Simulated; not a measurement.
Runs of the program on YCu. The structure is cubic, space group Pm-3m (No. 221). The conventional cell has a = 3.458 Å, b = 3.458 Å, c = 3.458 Å, α = 90.00°, β = 90.00°, γ = 90.00°. Y (site symmetry m-3m) has 8 Cu at 2.99 Å as nearest neighbours. Cu (site symmetry m-3m) is surrounded by 8 Y at 2.99 Å. The cell comes from a database or a generator and needn't be the stable form of this composition.

```tsv
task	level	potentials or basis	spin	cell	k mesh	cutoff (eV)	basis error allowed	pressure (GPa)	relaxed volume (Å³/atom)
relaxation of cell and atoms	PBEsol	all-electron LAPW, scalar-relativistic	off	relaxed	8 × 8 × 8	-	0.001 eV/atom	0.0	20.05
relaxation of cell and atoms	PBEsol	all-electron LAPW, relativistic spinors	SOC, no magnetisation	relaxed	6 × 6 × 6	-	0.001 eV/atom	0.0	20.14
band structure	PBEsol	all-electron LAPW, relativistic spinors	SOC, no magnetisation	as given	6 × 6 × 6	196	0.001 eV/atom	-2.0	-
band structure	PBEsol	all-electron LAPW, scalar-relativistic	off	as given	6 × 6 × 6	195	0.001 eV/atom	-2.0	-
electric field gradients	BLYP+D4	all-electron PAW datasets made for the crystal	off	as given	8 × 8 × 8	240	-	-0.6	-
relaxation of cell and atoms	PBEsol+D3(BJ)	all-electron LAPW, scalar-relativistic	off	relaxed	8 × 8 × 8	-	0.001 eV/atom	0.0	19.11
relaxation of cell and atoms	PBEsol+D4	all-electron LAPW, scalar-relativistic	off	relaxed	8 × 8 × 8	-	0.001 eV/atom	0.0	(a)
relaxation of cell and atoms	PBEsol	all-electron LAPW, scalar-relativistic	off	relaxed	6 × 6 × 6	-	0.001 eV/atom	0.0	20.14
```

Alike in all rows: smearing fermi-dirac 0.05 eV.

**Question.** Estimate the missing entries.

**Answer.** (a) 19.65.

Caveats: the k mesh is thin for a metal, which can move the energy by tens of meV per atom (some runs); pairwise dispersion overbinds metals, which lowers pressure and volume (some runs).

Not every run made on this cell is shown here.

Run times: 8 timed runs behind this (inputs of 2 atoms) needed 6.8 s to 2.9 min of wall time each (median 63 s), on one thread of various AMD EPYC, Arm Neoverse and Intel Xeon processors. Among them: PBEsol band structure, 9.2 s; PBEsol cell relaxation (2 runs), 20 to 65 s each; PBEsol+D4 cell relaxation, 62 s; PBEsol+D3(BJ) cell relaxation, 72 s; PBEsol band structure with spin-orbit coupling, 82 s; PBEsol cell relaxation with spin-orbit coupling, 2.9 min. This isn't a like-for-like benchmark. The hosts were shared, so the times are rough. The program was a development build.
